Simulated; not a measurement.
The system is Si.

```
Si
1.0
     2.62054    0.00000    0.00000
    -1.31027    2.26946    0.00000
     0.00000    0.00000    2.46635
Si
1
Direct
  0.00000 0.00000 0.00000
```

This isn't the form of Si at room conditions, which is diamond.

* Program: an electronic-structure code
* Task: relaxation of cell and atoms
* Functional: HSEsol
* Potentials or basis: built-in PAW
* Cutoff: 420 eV (not typed: the program's choice for these potentials)
* k mesh: 6 × 6 × 6
* Occupations: fermi-dirac, width 0.05 eV
* Spin: no spin polarisation

At the start: volume 14.67 Å³/atom.

Q: How do energy, volume and symmetry change on relaxing?

A: It ends after 5 steps and the volume is 14.79 Å³/atom (+0.8 %); space group P6/mmm (No. 191, to 0.05 Å).

Step by step:
| step | energy change (eV) | largest force (eV/Å) | volume (Å³) |
| --- | --- | --- | --- |
| 1 | 0.0000 | 0.0000 | 14.67 |
| 2 | -0.0034 | 0.0000 | 14.74 |
| 3 | -0.0036 | 0.0000 | 14.80 |
| 4 | -0.0036 | 0.0000 | 14.79 |
| 5 | -0.0036 | 0.0000 | 14.79 |

Final structure:
```yaml
crystal:
  lattice:
    - [2.61426, 0.00000, 0.00000]
    - [-1.30713, 2.26401, 0.00000]
    - [0.00000, 0.00000, 2.49852]
  atoms:
    - { symbol: Si, position: [0.00000, 0.00000, 0.00000] }
```

Caveat: the k mesh is coarse (spacing up to 0.46 Å⁻¹), so the values aren't converged, least of all with exact exchange; the plane-wave basis is chosen anew once the cell has moved, so the energies of steps on either side of that aren't comparable; the PAW data sets come from PBE, with cores solved anew for the run's functional, which leaves a small shift of forces and pressure.

Time and hardware: a run of the HSEsol cell relaxation behind this took 15 s of wall time on 2 threads of Intel Xeon Platinum 8259CL (Skylake/Cascade Lake), with a peak memory of 0.54 GiB. Launch command: `dft run input.yaml --threads 2 --pin off --max-ram 5632MiB --backend cpu --events-out ev --progress --plain --runs-dir out`. The host was shared, so the time is rough. The program was a development build.
